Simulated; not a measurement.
# HgPt: what the functional changes

Aim: hold the geometry of HgPt and change the functional (LDA, PBEsol, r²SCAN), with LAPW and PAW, to see how pressure and electronic structure move.

Program: an electronic-structure code. Level of theory: DFT, scalar-relativistic, functionals as named in each step. These are calculated values, not measurements.

1 further run of the same task is left out (it didn't finish).

## (1) Starting point

The structure is tetragonal, space group P4/mmm (No. 123). Conventional cell: a = 3.024 Å, b = 3.024 Å, c = 3.988 Å, α = 90.00°, β = 90.00°, γ = 90.00°. Hg (site symmetry 4/mmm) is surrounded by 8 Pt at 2.92 Å and 4 Hg at 3.02 Å. Pt (site symmetry 4/mmm) has 8 Hg at 2.92 Å and 4 Pt at 3.02 Å as nearest neighbours.

Coordinates:

```
CELL_PARAMETERS angstrom
3.02366 0.00000 0.00000
0.00000 3.02366 0.00000
0.00000 0.00000 3.98766
ATOMIC_POSITIONS crystal
Hg 0.00000 0.00000 0.00000
Pt 0.50000 0.50000 0.50000
```

Atoms are numbered in the order of the input: Hg1, Pt2.

## (2) LDA, LAPW

File input.yaml:

```yaml
crystal:
  lattice:
    - [3.023661, 0.0, 0.0]
    - [0.0, 3.023661, 0.0]
    - [0.0, 0.0, 3.98766]
  atoms:
    - { symbol: Hg, position: [0.0, 0.0, 0.0] }
    - { symbol: Pt, position: [0.5, 0.5, 0.5] }
kpoints:
  mp_grid: { grid: [12, 12, 9] }
  band_path:
    path:
      - [0.0, 0.0, 0.0]
      - [0.0, 0.5, 0.0]
      - [0.5, 0.5, 0.0]
      - [0.0, 0.0, 0.0]
      - [0.0, 0.0, 0.5]
      - [0.0, 0.5, 0.5]
      - [0.5, 0.5, 0.5]
      - [0.0, 0.0, 0.5]
      - [0.0, 0.5, 0.0]
    npoints: 5
scf:
  occupations: { method: fermi_dirac, width: 0.05 }
hamiltonian:
  xc: lda
  pseudopotentials: { kind: all_electron, lapw: { basis_error: 0.001 } }
output:
  forces: true
  stress: true
  eigenvalues: true
```

The run is started by

```
dft run input.yaml --threads 1 --pin off --max-ram 2048MiB --backend cpu --events-out ev --progress --plain --runs-dir out
```

What it wrote (excerpt; [...] marks lines left out):

```text
LAPW: plane waves up to 7.936 Å⁻¹, error target 1.0e-3 eV per atom; small_component_spin mean_spin; Pt in spheres of 1.459 Å, 42 of its electrons in bands, Dirac shells []; Hg in spheres of 1.465 Å, 44 of its electrons in bands, Dirac shells []
[...]
Pseudopotentials: kind: all_electron
Pseudopotential: Hg, LAPW, valence charge 44, Koelling and Harmon's equation, gaussian nucleus
Pseudopotential: Pt, LAPW, valence charge 42, Koelling and Harmon's equation, gaussian nucleus
Functional definition: SPW92
[...]
Crystal: 2 atoms, lattice volume = 36.457 Å³
Basis set: ecut = 239.93798218262643 eV, 311 PW (Γ), exchange–correlation at level 2
Bands: 52, of which v1, the nominal top of the filled ones, is band 43 counted from 1 (42 counted from 0)
Symmetry: 16 space group operations
Space group: P4/mmm (ITA 123), of the structure as read, at distance tolerance 3.3e-5 Å
k-points: 140 of 1296
[...]
SCF iter   1: F=—  HF=-1034218.836071 eV  |F-HF|=—  |Δ(HF+E_count)|=         —  Δρ=2.29e-2  dr2=3.02e-1  ethr=3.51e-4  ⟨swp⟩=2.9  Hψ=43557  notcnv=0
[...]
the basis was enlarged: its passes take 158.7 KiB over the memory plan, 1 of 1 planned eigensolver slots
[...]
SCF iter   8: F=-1034218.457648 eV  HF=-1034218.457648 eV  |F-HF|=1.40e-9  |Δ(HF+E_count)|=   2.91e-8  Δρ=3.65e-6  dr2=2.80e-9  ethr=8.33e-11  ⟨swp⟩=2.0  Hψ=21019  notcnv=0
[...]
NSCF: frozen V_eff on 41 k-points
SCF converged after 8 iterations
Free energy (F): -1034218.457648 eV
[...]
E sigma→0 (E₀):  -1034218.454764 eV
Entropy (-TS):   -0.005768 eV (-2.884 meV/atom)
Fermi energy:    23.185539 eV
[...]
--- Forces (eV/Å), atoms counted from 1 ---
  atom   1  Hg     0.00000000    -0.00000000     0.00000000
  atom   2  Pt    -0.00000000    -0.00000000     0.00000000
[...]
--- Stress (GPa, compression-positive) ---
      -12.927866      -0.000000      -0.000000
       -0.000000     -12.927866      -0.000000
       -0.000000      -0.000000     -13.601334
  P = ⅓ Tr σ = -13.1524 GPa (-131.524 kbar)
--- Band table (eV; the first three rows and the last of 140) ---
[...]
```

Wall time 2.1 min (1 thread of Arm Neoverse N1, shared host); peak memory 0.73 GiB.

In short: pressure -13.15 GPa; no gap.

## (3) LDA, PAW

Changes to input.yaml since step 2:

```diff
@@ -26,3 +26,3 @@
   xc: lda
-  pseudopotentials: { kind: all_electron, lapw: { basis_error: 0.001 } }
+  pseudopotentials: { kind: paw }
 output:
@@ -31 +31,6 @@
   eigenvalues: true
+  efg: { contact_densities: true }
+  write_density: true
+  write_potential: true
+  elf: true
+  volumetric_format: npy
```

The run is started by

```
dft run input.yaml --threads 1 --pin off --max-ram 2048MiB --backend cpu --events-out ev --progress --plain --runs-dir out
```

What it wrote (excerpt; [...] marks lines left out):

```text
Pt, Hg: output.efg is read without spin–orbit coupling, which moves field gradients at and beside such atoms by some per cent and up to a factor of two; PAW files take it under magnetization.noncollinear and magnetization.spin_orbit
[...]
Pseudopotentials: kind: paw
Pseudopotential: Hg, paw, valence charge 20, recommended cutoff 420 eV (normal)
Pseudopotential: Pt, paw, valence charge 18, recommended cutoff 420 eV (normal)
[... 1 set-up line as earlier in the session ...]
[...]
Crystal: 2 atoms, lattice volume = 36.457 Å³
Basis set: ecut = 420 eV, 693 PW (Γ)
Bands: 23, of which v1, the nominal top of the filled ones, is band 19 counted from 1 (18 counted from 0)
[... 2 set-up lines as earlier in the session ...]
k-points: 140 of 1296
[...]
Free energy (F): -25767.382763 eV
[...]
E sigma→0 (E₀):  -25767.379873 eV
Entropy (-TS):   -0.005778 eV (-2.889 meV/atom)
Fermi energy:    18.888667 eV
[...]
--- Forces (eV/Å), atoms counted from 1 ---
  atom   1  Hg     0.00000000     0.00000000     0.00000000
  atom   2  Pt     0.00000000    -0.00000000    -0.00000000
[...]
--- Stress (GPa, compression-positive) ---
      -12.930150      -0.000000      -0.000000
       -0.000000     -12.930150      -0.000000
       -0.000000      -0.000000     -13.621133
  P = ⅓ Tr σ = -13.1605 GPa (-131.605 kbar)
--- PAW observables at the nuclei: V_zz in 10²¹ V/m², potentials from the cell's mean, atoms counted from 1 ---
  atom   1  Hg V_zz =   -10.389079   η = 0.0000   by run symmetry: allowed
            electrostatic potential = -16801.298221 V   contact ρ = 14075288.251625 e/Å³
  atom   2  Pt V_zz =    +8.952747   η = 0.0000   by run symmetry: allowed
            electrostatic potential = -16124.592623 V   contact ρ = 12038416.922873 e/Å³
--- Band table (eV; the first three rows and the last of 140) ---
[... band rows left out ...]
[...]
```

Run time: 18 s. Hardware: 1 thread of Arm Neoverse N1, shared host; peak memory 0.41 GiB.

In short: pressure -13.16 GPa; no gap; Vzz Hg1 -10.39 (η = 0.00), Pt2 8.95 (η = 0.00) (10²¹ V/m²).

## (4) PBEsol, LAPW

Changes to input.yaml since step 3:

```diff
@@ -25,4 +25,4 @@
 hamiltonian:
-  xc: lda
-  pseudopotentials: { kind: paw }
+  xc: pbesol
+  pseudopotentials: { kind: all_electron, lapw: { basis_error: 0.001 } }
 output:
@@ -31,6 +31 @@
   eigenvalues: true
-  efg: { contact_densities: true }
-  write_density: true
-  write_potential: true
-  elf: true
-  volumetric_format: npy
```

The run is started by

```
dft run input.yaml --threads 1 --pin off --max-ram 2048MiB --backend cpu --events-out ev --progress --plain --runs-dir out
```

What it wrote (excerpt; [...] marks lines left out):

```text
LAPW: plane waves up to 7.937 Å⁻¹, error target 1.0e-3 eV per atom; small_component_spin mean_spin; Pt in spheres of 1.459 Å, 42 of its electrons in bands, Dirac shells []; Hg in spheres of 1.465 Å, 44 of its electrons in bands, Dirac shells []
[...]
[... 3 set-up lines as earlier in the session ...]
Functional definition: PBEsol
[...]
Crystal: 2 atoms, lattice volume = 36.457 Å³
Basis set: ecut = 240.00175724262505 eV, 311 PW (Γ), exchange–correlation at level 2
Bands: 52, of which v1, the nominal top of the filled ones, is band 43 counted from 1 (42 counted from 0)
[... 2 set-up lines as earlier in the session ...]
k-points: 140 of 1296
[...]
the basis was enlarged: its passes take 160.6 KiB over the memory plan, 1 of 1 planned eigensolver slots
[...]
SCF iter   8: F=-1034502.579221 eV  HF=-1034502.579221 eV  |F-HF|=2.68e-9  |Δ(HF+E_count)|=   4.11e-8  Δρ=3.41e-6  dr2=2.18e-9  ethr=7.91e-11  ⟨swp⟩=2.0  Hψ=21016  notcnv=0
[...]
NSCF: frozen V_eff on 41 k-points
SCF converged after 8 iterations
Free energy (F): -1034502.579221 eV
[...]
E sigma→0 (E₀):  -1034502.576415 eV
Entropy (-TS):   -0.005611 eV (-2.805 meV/atom)
Fermi energy:    23.382952 eV
[...]
--- Forces (eV/Å), atoms counted from 1 ---
  atom   1  Hg     0.00000000     0.00000000     0.00000000
  atom   2  Pt    -0.00000000    -0.00000000     0.00000000
[...]
--- Stress (GPa, compression-positive) ---
       -8.910583      -0.000000      -0.000000
       -0.000000      -8.910583      -0.000000
       -0.000000      -0.000000      -9.530434
  P = ⅓ Tr σ = -9.1172 GPa (-91.172 kbar)
--- Band table (eV; the first three rows and the last of 140) ---
[...]
```

It took 2.1 min on 1 thread of Arm Neoverse N1, shared host; peak memory 0.73 GiB.

Result: pressure -9.12 GPa; no gap.

## (5) PBEsol, PAW

Changes to input.yaml since step 4:

```diff
@@ -26,3 +26,3 @@
   xc: pbesol
-  pseudopotentials: { kind: all_electron, lapw: { basis_error: 0.001 } }
+  pseudopotentials: { kind: paw }
 output:
@@ -31 +31,2 @@
   eigenvalues: true
+  efg: { contact_densities: true }
```

The run is started by

```
dft run input.yaml --threads 1 --pin off --max-ram 2048MiB --backend cpu --events-out ev --progress --plain --runs-dir out
```

What it wrote (excerpt; [...] marks lines left out):

```text
Pt, Hg: output.efg is read without spin–orbit coupling, which moves field gradients at and beside such atoms by some per cent and up to a factor of two; PAW files take it under magnetization.noncollinear and magnetization.spin_orbit
[...]
[... 4 set-up lines as earlier in the session ...]
[...]
Crystal: 2 atoms, lattice volume = 36.457 Å³
Basis set: ecut = 420 eV, 693 PW (Γ), exchange–correlation on 48×48×54 points (8 copies of the dense FFT grid, shifted against one another)
Bands: 23, of which v1, the nominal top of the filled ones, is band 19 counted from 1 (18 counted from 0)
[... 2 set-up lines as earlier in the session ...]
k-points: 140 of 1296
[...]
Free energy (F): -26051.833526 eV
[...]
E sigma→0 (E₀):  -26051.830718 eV
Entropy (-TS):   -0.005618 eV (-2.809 meV/atom)
Fermi energy:    19.089553 eV
[...]
--- Forces (eV/Å), atoms counted from 1 ---
  atom   1  Hg     0.00000000     0.00000000     0.00000000
  atom   2  Pt     0.00000000    -0.00000000    -0.00000000
[...]
--- Stress (GPa, compression-positive) ---
       -8.898707      -0.000000      -0.000000
       -0.000000      -8.898707      -0.000000
       -0.000000      -0.000000      -9.534918
  P = ⅓ Tr σ = -9.1108 GPa (-91.108 kbar)
--- PAW observables at the nuclei: V_zz in 10²¹ V/m², potentials from the cell's mean, atoms counted from 1 ---
  atom   1  Hg V_zz =   -10.477513   η = 0.0000   by run symmetry: allowed
            electrostatic potential = -16801.223540 V   contact ρ = 14111472.768987 e/Å³
  atom   2  Pt V_zz =    +9.286990   η = 0.0000   by run symmetry: allowed
            electrostatic potential = -16124.469058 V   contact ρ = 12069181.014606 e/Å³
--- Band table (eV; the first three rows and the last of 140) ---
[... band rows left out ...]
[...]
```

Wall time 17 s (1 thread of Arm Neoverse N1, shared host); peak memory 0.42 GiB.

This run gives: pressure -9.11 GPa; no gap; Vzz Hg1 -10.48 (η = 0.00), Pt2 9.29 (η = 0.00) (10²¹ V/m²).

## (6) r²SCAN, LAPW

Changes to input.yaml since step 5:

```diff
@@ -25,4 +25,4 @@
 hamiltonian:
-  xc: pbesol
-  pseudopotentials: { kind: paw }
+  xc: r2scan
+  pseudopotentials: { kind: all_electron, lapw: { basis_error: 0.001 } }
 output:
@@ -31,2 +31 @@
   eigenvalues: true
-  efg: { contact_densities: true }
```

The run is started by

```
dft run input.yaml --threads 1 --pin off --max-ram 2048MiB --backend cpu --events-out ev --progress --plain --runs-dir out
```

What it wrote (excerpt; [...] marks lines left out):

```text
LAPW: plane waves up to 7.936 Å⁻¹, error target 1.0e-3 eV per atom; small_component_spin mean_spin; Pt in spheres of 1.459 Å, 42 of its electrons in bands, Dirac shells []; Hg in spheres of 1.465 Å, 34 of its electrons in bands, Dirac shells []
[...]
[... 1 set-up line as earlier in the session ...]
Pseudopotential: Hg, LAPW, valence charge 34, Koelling and Harmon's equation, gaussian nucleus
[... 1 set-up line as earlier in the session ...]
Functional definition: r2SCAN
[...]
Crystal: 2 atoms, lattice volume = 36.457 Å³
Basis set: ecut = 239.95152674368288 eV, 311 PW (Γ), exchange–correlation at level 3
Bands: 46, of which v1, the nominal top of the filled ones, is band 38 counted from 1 (37 counted from 0)
[... 2 set-up lines as earlier in the session ...]
k-points: 140 of 1296
[...]
the basis was enlarged: its passes take 2.8 MiB over the memory plan, 1 of 1 planned eigensolver slots
[...]
SCF iter   9: F=-1034907.837612 eV  HF=-1034907.837612 eV  |F-HF|=1.98e-9  |Δ(HF+E_count)|=   9.49e-8  Δρ=1.76e-6  dr2=7.66e-10  dr2_τ=9.61e-10  ethr=1.82e-11  ⟨swp⟩=3.3  Hψ=20234  notcnv=0
[...]
NSCF: frozen V_eff on 41 k-points
SCF converged after 9 iterations
Free energy (F): -1034907.837612 eV
[...]
E sigma→0 (E₀):  -1034907.834575 eV
Entropy (-TS):   -0.006073 eV (-3.036 meV/atom)
Fermi energy:    23.437655 eV
[...]
--- Forces (eV/Å), atoms counted from 1 ---
  atom   1  Hg     0.00000000    -0.00000000     0.00000000
  atom   2  Pt    -0.00000000    -0.00000000     0.00000000
[...]
--- Stress (GPa, compression-positive) ---
       -5.003894      -0.000000      -0.000000
       -0.000000      -5.003894      -0.000000
       -0.000000      -0.000000      -5.727474
  P = ⅓ Tr σ = -5.2451 GPa (-52.451 kbar)
--- Band table (eV; the first three rows and the last of 140) ---
[...]
```

It took 2.3 min on 1 thread of Arm Neoverse N1, shared host; peak memory 0.81 GiB.

Result: pressure -5.25 GPa; no gap.

## (7) r²SCAN, PAW

Changes to input.yaml since step 6:

```diff
@@ -26,3 +26,3 @@
   xc: r2scan
-  pseudopotentials: { kind: all_electron, lapw: { basis_error: 0.001 } }
+  pseudopotentials: { kind: paw }
 output:
@@ -31 +31,2 @@
   eigenvalues: true
+  efg: { contact_densities: true }
```

The run is started by

```
dft run input.yaml --threads 1 --pin off --max-ram 2048MiB --backend cpu --events-out ev --progress --plain --runs-dir out
```

What it wrote (excerpt; [...] marks lines left out):

```text
Pt, Hg: output.efg is read without spin–orbit coupling, which moves field gradients at and beside such atoms by some per cent and up to a factor of two; PAW files take it under magnetization.noncollinear and magnetization.spin_orbit
[...]
[... 1 set-up line as earlier in the session ...]
Pseudopotential: Hg, paw, valence charge 20, recommended cutoff 500 eV (meta_gga)
Pseudopotential: Pt, paw, valence charge 18, recommended cutoff 500 eV (meta_gga)
[... 1 set-up line as earlier in the session ...]
[...]
Crystal: 2 atoms, lattice volume = 36.457 Å³
Basis set: ecut = 500 eV, 943 PW (Γ), exchange–correlation on 96×96×120 points (64 copies of the dense FFT grid, shifted against one another)
Bands: 23, of which v1, the nominal top of the filled ones, is band 19 counted from 1 (18 counted from 0)
[... 2 set-up lines as earlier in the session ...]
[...]
Free energy (F): -26364.611389 eV
[...]
E sigma→0 (E₀):  -26364.608343 eV
Entropy (-TS):   -0.006092 eV (-3.046 meV/atom)
Fermi energy:    19.148336 eV
[...]
--- Forces (eV/Å), atoms counted from 1 ---
  atom   1  Hg    -0.00000000     0.00000000     0.00000000
  atom   2  Pt     0.00000000    -0.00000000    -0.00000000
[...]
--- Stress (GPa, compression-positive) ---
       -5.014263      -0.000000      -0.000000
       -0.000000      -5.014263      -0.000000
       -0.000000      -0.000000      -5.759036
  P = ⅓ Tr σ = -5.2625 GPa (-52.625 kbar)
--- PAW observables at the nuclei: V_zz in 10²¹ V/m², potentials from the cell's mean, atoms counted from 1 ---
  atom   1  Hg V_zz =   -11.951611   η = 0.0000   by run symmetry: allowed
            electrostatic potential = -16801.296743 V   contact ρ = 14123045.513574 e/Å³
  atom   2  Pt V_zz =   +10.809366   η = 0.0000   by run symmetry: allowed
            electrostatic potential = -16124.906397 V   contact ρ = 12079003.571892 e/Å³
--- Band table (eV; the first three rows and the last of 140) ---
[... band rows left out ...]
[...]
```

Run time: 34 s. Hardware: 1 thread of Arm Neoverse N1, shared host; peak memory 0.49 GiB.

Result: pressure -5.26 GPa; no gap; Vzz Hg1 -11.95 (η = 0.00), Pt2 10.81 (η = 0.00) (10²¹ V/m²).

## (8) Functionals side by side

| run | pressure (GPa) | Vzz Hg1 (10²¹ V/m²) | Vzz Pt2 (10²¹ V/m²) | SCF cycles, all passes | time |
| --- | --- | --- | --- | --- | --- |
| LDA, LAPW | -13.15 | – | – | 8 | 2.1 min |
| LDA, PAW | -13.16 | -10.39 | 8.95 | 7 | 18 s |
| PBEsol, LAPW | -9.12 | – | – | 8 | 2.1 min |
| PBEsol, PAW | -9.11 | -10.48 | 9.29 | 7 | 17 s |
| r²SCAN, LAPW | -5.25 | – | – | 9 | 2.3 min |
| r²SCAN, PAW | -5.26 | -11.95 | 10.81 | 7 | 34 s |

## (9) What came out

| quantity | value |
| --- | --- |
| pressure, LDA (LAPW) | -13.15 GPa |
| pressure, PBEsol (LAPW) | -9.12 GPa |
| pressure, r²SCAN (LAPW) | -5.25 GPa |

In words: LAPW pressures run LDA (-13.2 GPa) < PBEsol (-9.1 GPa) < r²SCAN (-5.2 GPa); a lower pressure means a smaller equilibrium volume. Over the pairs set side by side here (LDA, PBEsol, r²SCAN), PAW stays within 0.02 GPa of LAPW. Spin-orbit coupling is left out, though the cell holds Hg; in elements this heavy it can shift bands and gaps by tenths of an eV.
